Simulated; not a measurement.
# ZnS (F-43m): further runs

Aim: see how the results for ZnS move with the level of theory and the settings. Levels: r2SCAN+rVV10, PBE+D3(BJ)-ATM, PBEsol+D4, PBEsol. Tasks: band structure, single point, projected density of states.

Everything below comes from runs of the program. Logs are shortened: lines on timing, memory, paths and dates and some standing lists are left out, and cuts for length are marked.

**Measured values to compare with.**

From “Electronic, vibrational, and thermodynamic properties of ZnS (zincblende and rocksalt structure)”, 2009, arxiv:0911.5022, for a bulk crystal of ZnS at 19 K: band gap 3.85 eV (direct).

How close the calculation comes is told below.

### Step 1. Starting point

The structure is cubic, space group F-43m (No. 216). The conventional cell has a = 5.404 Å, b = 5.404 Å, c = 5.404 Å, α = 90.00°, β = 90.00°, γ = 90.00°. Zn (site symmetry -43m) has 4 S at 2.34 Å as nearest neighbours. Around S (site symmetry -43m) lie 4 Zn at 2.34 Å.

### Step 2. Band structure, r2SCAN+rVV10

input.yaml

```yaml
crystal:
  lattice:
    - [0.0, 2.702, 2.702]
    - [2.702, 0.0, 2.702]
    - [2.702, 2.702, 0.0]
  atoms:
    - { symbol: Zn, position: [0.75, 0.75, 0.75] }
    - { symbol: S, position: [0.0, 0.0, 0.0] }
hamiltonian:
  xc: r2scan
  pseudopotentials: { kind: paw }
  dispersion: rvv10
kpoints:
  mp_grid: { grid: [9, 9, 9] }
  band_path:
    path:
      - [[0.0, 0.0, 0.0], [0.5, 0.0, 0.5], [0.5, 0.25, 0.75], [0.375, 0.375, 0.75], [0.0, 0.0, 0.0], [0.5, 0.5, 0.5], [0.625, 0.25, 0.625], [0.5, 0.25, 0.75], [0.5, 0.5, 0.5], [0.375, 0.375, 0.75]]
      - [[0.625, 0.25, 0.625], [0.5, 0.0, 0.5]]
    npoints: 14
scf:
  occupations: { method: methfessel_paxton, width: 0.025 }
  n_extra_bands: 6
output:
  forces: true
  stress: true
  eigenvalues: true
  fatbands: false
  write_density: true
  write_potential: true
  elf: true
  volumetric_format: npy
```

Potentials or basis: built-in PAW.

The run is started by

```console
$ dft run input.yaml --threads 1 --pin off --max-ram 2560MiB --backend cpu --events-out ev --progress --plain --runs-dir out
```

What it wrote:

```text
Warning: RAYON_NUM_THREADS=1 ignored (pool sized by the plan → 1); use --threads N
scf.n_extra_bands = 6 over 9 filled bands (N_el = 18.0): the run solves 15 bands
Engine: dft, aarch64-unknown-linux-gnu
Pseudopotentials: kind: paw
Pseudopotential: Zn, paw, valence charge 12, recommended cutoff 500 eV (meta_gga), Zn.paw
Pseudopotential: S, paw, valence charge 6, recommended cutoff 500 eV (meta_gga), S.paw
Functional definition: r2SCAN+rVV10
  parameter k0 = 0.174
  parameter k1 = 0.065
  parameter a1 = 4.9479
  exchange = r2scan_x(k0 = k0, k1 = k1, a1 = a1)
  correlation = r2scan_c + rvv10(11.95, 0.0093)
Crystal: 2 atoms, lattice volume = 39.454 Å³
Basis set: ecut = 500 eV, 965 PW (Γ), exchange–correlation on 128×128×128 points (64 copies of the dense FFT grid, shifted against one another)
Bands: 15, of which v1, the nominal top of the filled ones, is band 9 counted from 1 (8 counted from 0)
Symmetry: 24 space group operations
Space group: F-43m (ITA 216), of the structure as read, at distance tolerance 3.4e-5 Å
k-points: 35 of 729 (time reversal used)
Non-local potential: Zn, projectors of the file, l = 0: 2, l = 1: 2, l = 2: 3, l = 3: 1
Non-local potential: S, projectors of the file, l = 0: 2, l = 1: 2, l = 2: 2
PAW form: soft (Blöchl's): semilocal exchange-correlation on the pseudo side does not see the compensation charge
rVV10 density: all electrons in the spheres
PAW frozen core: Zn, regenerated for the run's functional (the file was generated under x = pbe(κ = 0.804, μ = 0.2195149727645171), c = pbe(β = 0.06672455060314922))
PAW frozen core: S, regenerated for the run's functional (the file was generated under x = pbe(κ = 0.804, μ = 0.2195149727645171), c = pbe(β = 0.06672455060314922))
PAW one-centre angular grid: Zn, 590 points (default); XC on 261 of its mesh's 2673 points in the sphere
PAW one-centre angular grid: S, 302 points (default); XC on 160 Gauss nodes
Initial density: superposition of atomic densities (neutral atoms: chi_scale 0, normalization atom), corrected by the library's trained network
Initial wavefunctions: pseudopotential atomic-orbital guess
Functional: x = r2scan, c = r2scan + rvv10(b = 11.95, C = 0.0093); τ floored in thin density (d = 2e-4 eV/Å³)
SCF iter   1: F=—  HF=-4231.749019 eV  |F-HF|=—  |Δ(HF+E_count)|=         —  Δρ=1.48e-2  dr2=4.42e-2  dr2_τ=6.05e-3  ethr=1.77e-3  ⟨swp⟩=6.2  Hψ=3275  notcnv=0  defer=5
preconditioner: auto → none  [insulator: Δε(μ)=2.584 eV  Ē_g=14.771 eV  σ=0.025 eV  W_gap=1.00  n_scr=14 (ndim 8)  ℏωp=25.1 eV  f_vac=0.027  D(μ)=0.00/eV (n_scr^D=0)  ε∞_Penn≈3.9]
SCF iter   2: F=—  HF=-4231.751754 eV  |F-HF|=—  |Δ(HF+E_count)|=   2.74e-3  S|Δr|=    0.00e0  Δρ=4.48e-3  dr2=8.20e-3  dr2_τ=3.75e-4  ethr=2.46e-4  ⟨swp⟩=2.6  Hψ=1281  notcnv=0  defer=56
SCF iter   3: F=—  HF=-4231.746861 eV  |F-HF|=—  |Δ(HF+E_count)|=   4.89e-3  S|Δr|=    0.00e0  Δρ=2.83e-3  dr2=1.28e-3  dr2_τ=9.52e-6  ethr=4.56e-5  ⟨swp⟩=2.2  Hψ=911  notcnv=0  defer=56
SCF iter   4: F=—  HF=-4231.747186 eV  |F-HF|=—  |Δ(HF+E_count)|=   3.25e-4  S|Δr|=    0.00e0  Δρ=3.89e-4  dr2=9.42e-5  dr2_τ=7.26e-6  ethr=7.13e-6  ⟨swp⟩=2.7  Hψ=1176  notcnv=0  defer=56
SCF iter   5: F=—  HF=-4231.747151 eV  |F-HF|=—  |Δ(HF+E_count)|=   3.54e-5  S|Δr|=    0.00e0  Δρ=8.74e-5  dr2=2.82e-6  dr2_τ=3.62e-8  ethr=5.23e-7  ⟨swp⟩=2.1  Hψ=682  notcnv=0  defer=56
SCF iter   6: F=-4231.747150 eV  HF=-4231.747150 eV  |F-HF|=1.18e-8  |Δ(HF+E_count)|=   2.54e-7  S|Δr|=    0.00e0  Δρ=1.05e-5  dr2=2.16e-8  dr2_τ=1.89e-9  ethr=5.56e-10  ⟨swp⟩=10.8  Hψ=3907  notcnv=0
SCF 1 converged in 6 iterations: F = -4231.747150 eV  dr2 = 2.16e-8
NSCF: frozen V_eff on 142 k-points
SCF converged after 6 iterations
Stability not checked: this state was not tested for a lower state beside it, because cold or Methfessel-Paxton smearing, or corrected tetrahedra, fill the levels in a way that the test cannot read (fill_not_monotonic; see scf.lower_state_search)
Free energy (F): -4231.747150 eV
Harris-Foulkes:  -4231.747150 eV  (|F-HF|=1.18e-8)
Internal energy: -4231.747150 eV  (E = F + TS)
E sigma→0 (E₀):  -4231.747150 eV
Fermi energy:    6.806208 eV
Step filling:    the computed levels leave a gap of 2.6132 eV = 104.5 smearing widths at the electron count; against every level under it full and every level over it empty, smearing changes F+E_penalty+E_count by +0.00e0 meV and its σ→0 estimate by +0.00e0 meV
--- Per-component energies (eV) ---
  E_band       = -2.697681
  E_kinetic    = 237.132679
  E_local      = -2045.721804  (includes V_loc(G=0)·N_el)
  E_nonlocal   = 646.423602
  E_hartree    = 857.837106
  E_xc         = -213.907227
  E_vxc        = -147.609744  (∫ρ·V_xc dr)
  E_paw        = -2459.839838  (= ΣΔE_a)
  E_vpaw       = -415.915712  (= ΣTr[D̂ρ^β])
  E_aug_tail   = 0.000011  (compensation charges beyond the density's cutoff)
  E_vtau       = 7.322890  (kinetic-family band-sum trace: ∫τ·v_τ [+ j·A + Jᵃ·Aᵃ] dr)
  E_ewald      = -1253.379294
  E_core_change = -0.292385  (= ΣΔE_core)
  E_smearing   = -0.000000  (= −TS)
  E_closure    = -0.000000  (closes the sum)
  Σ components = -4231.747150   (vs F -4231.747150, Δ=0.00e0)
--- Forces (eV/Å), atoms counted from 1 ---
  atom   1  Zn     0.00000000    -0.00000000     0.00000000
  atom   2  S     -0.00000000     0.00000000     0.00000000
  max |Σ_I F_I| component: 2.78e-17 eV/Å
--- Stress (GPa, compression-positive) ---
       -1.547192       0.000000      -0.000000
       -0.000000      -1.547192       0.000000
        0.000000       0.000000      -1.547192
  P = ⅓ Tr σ = -1.5472 GPa (-15.472 kbar)
--- Band table (eV; the first three rows and the last of 35) ---
  k-point 0: bands = ["-8.1871", "-0.9891", "-0.9891", "-0.9891", "-0.4490", "-0.4490", "5.4995", "5.4995", "5.4995", "8.1127", "12.3495", "12.3495", "12.3495", "17.6528", "17.6528"]
  k-point 1: bands = ["-8.0915", "-0.9877", "-0.9714", "-0.9714", "-0.4504", "-0.4504", "4.5900", "5.3783", "5.3783", "8.7961", "12.2413", "12.5625", "12.5625", "17.1419", "17.1419"]
  k-point 2: bands = ["-7.8336", "-0.9556", "-0.9294", "-0.9294", "-0.4492", "-0.4492", "3.0295", "5.0962", "5.0962", "9.4252", "12.6372", "12.9279", "12.9279", "16.7972", "16.7972"]
  k-point 34: bands = ["-6.9321", "-0.8483", "-0.7073", "-0.5318", "-0.4640", "-0.0990", "0.8864", "2.5178", "3.0562", "11.3723", "11.9249", "13.4541", "14.9950", "18.0421", "19.7502"]
```

Run time: 14 s. Hardware: 1 thread of Arm Neoverse V1, shared host; peak memory 0.46 GiB.

What came out:

```
Free energy             : -4231.7472 eV
Pressure                : -1.5 GPa
Band gap on the k mesh  : 2.61 eV, direct
Band gap along the path : 2.61 eV, direct
```

Levels at the corners of the path, in eV from the valence-band top:
```csv
point,band 7,band 8,band 9,band 10,band 11,band 12
Γ,0.00,0.00,0.00,2.61,6.85,6.85
X,-4.62,-2.29,-2.29,3.65,4.44,11.67
W,-4.65,-2.83,-2.80,5.97,6.57,8.41
K,-4.69,-3.21,-1.86,4.45,6.39,9.87
Γ,0.00,0.00,0.00,2.61,6.85,6.85
L,-5.42,-0.89,-0.89,3.77,7.33,7.33
U,-4.69,-3.21,-1.86,4.45,6.39,9.87
W,-4.65,-2.83,-2.80,5.97,6.57,8.41
L,-5.42,-0.89,-0.89,3.77,7.33,7.33
K,-4.69,-3.21,-1.86,4.45,6.39,9.87
U,-4.69,-3.21,-1.86,4.45,6.39,9.87
X,-4.62,-2.29,-2.29,3.65,4.44,11.67
```

Caveat: the PAW data sets come from PBE, with cores solved anew for the run's functional, which leaves a small shift of forces and pressure.

### Step 3. Single point, PBE+D3(BJ)-ATM, collinear spin, ferromagnetic start, 19.73 Å³/atom

input.yaml

```yaml
crystal:
  lattice:
    - [0.0, 2.702, 2.702]
    - [2.702, 0.0, 2.702]
    - [2.702, 2.702, 0.0]
  atoms:
    - { symbol: Zn, position: [0.75, 0.75, 0.75], spin: 0.5 }
    - { symbol: S, position: [0.0, 0.0, 0.0] }
hamiltonian:
  xc: pbe
  pseudopotentials: { kind: paw }
  dispersion: d3bjatm
magnetization:
  spin_polarized: true
kpoints:
  mp_grid: { grid: [9, 9, 9] }
scf:
  occupations: { method: gaussian, width: 0.1 }
output:
  forces: true
  stress: true
  eigenvalues: true
```

Potentials or basis: built-in PAW.

The run is started by

```console
$ dft run input.yaml --threads 1 --pin off --max-ram 2560MiB --backend cpu --events-out ev --progress --plain --runs-dir out
```

Wall time 7 s (1 thread of Arm Neoverse V1, shared host); peak memory 0.31 GiB.

The run converged. Its results:

```
Free energy            : -4223.3072 eV
Pressure               : -0.8 GPa
Band gap on the k mesh : 2.11 eV, direct
Net moment             : 0.00 μB per cell
Absolute moment        : 0.00 μB per cell
```

Caveat: odd divisions of the mesh miss points on the zone boundary, where band edges often lie, so the gap on the mesh can be too wide; the starting moments weren't kept.

(Part 1 of 2 ends here.)
